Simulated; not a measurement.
# AlPd5I2: single run

The input file (plane waves):

```yaml
crystal:
  lattice:
    - [0.0, 4.01128, 0.0]
    - [4.01128, 0.0, 0.0]
    - [2.00564, 2.00564, -9.681223]
  atoms:
    - { symbol: pd, position: [0.0, 0.0, 0.0] }
    - { symbol: I, position: [0.18277, 0.18277, 0.63446] }
    - { symbol: I, position: [0.81723, 0.81723, 0.36554] }
    - { symbol: Pd, position: [0.58894, 0.08894, 0.82212] }
    - { symbol: Pd, position: [0.08894, 0.58894, 0.82212] }
    - { symbol: Pd, position: [0.41106, 0.91106, 0.17788] }
    - { symbol: Pd, position: [0.91106, 0.41106, 0.17788] }
    - { symbol: Al, position: [0.5, 0.5, 0.0] }
  symmetry: { tolerance: 0.0003 }
kpoints:
  mp_grid: { grid: [5, 5, 5], shift: [0, 0, 0] }
magnetization:
  spin_polarized: false
scf:
  occupations: { method: fermi_dirac }
  max_iter: 60
hamiltonian:
  pseudopotentials: { kind: paw }
  xc: pbe
basis:
  ecutwfc: 420
output:
  forces: true
  stress: true
  eigenvalues: true
```

The command:

```bash
dft run input.yaml --threads 1 --pin off --max-ram 2560MiB --backend cpu --events-out ev --progress --plain --runs-dir out
```

Origin of the cell: a database entry, scaled a little.

Output:

```
Error: YAML parse error: error: line 7 column 17: `pd` is not an element symbol (H … Og, case-exact)
 --> <input>:7:17
  |
5 |     - [2.00564, 2.00564, -9.681223]
6 |   atoms:
7 |     - { symbol: pd, position: [0.0, 0.0, 0.0] }
  |                 ^ `pd` is not an element symbol (H … Og, case-exact)
8 |     - { symbol: I, position: [0.18277, 0.18277, 0.63446] }
9 |     - { symbol: I, position: [0.81723, 0.81723, 0.36554] }
  |
```

What is wrong with this input?

It holds an unknown element: `crystal.atoms[0].symbol` typed as pd. The program refused the input.

Run time: the run behind this (8 atoms in its input) lasted 0.02 s of wall time on one thread of Arm Neoverse V1. The host was shared with other jobs. The program was a development build.
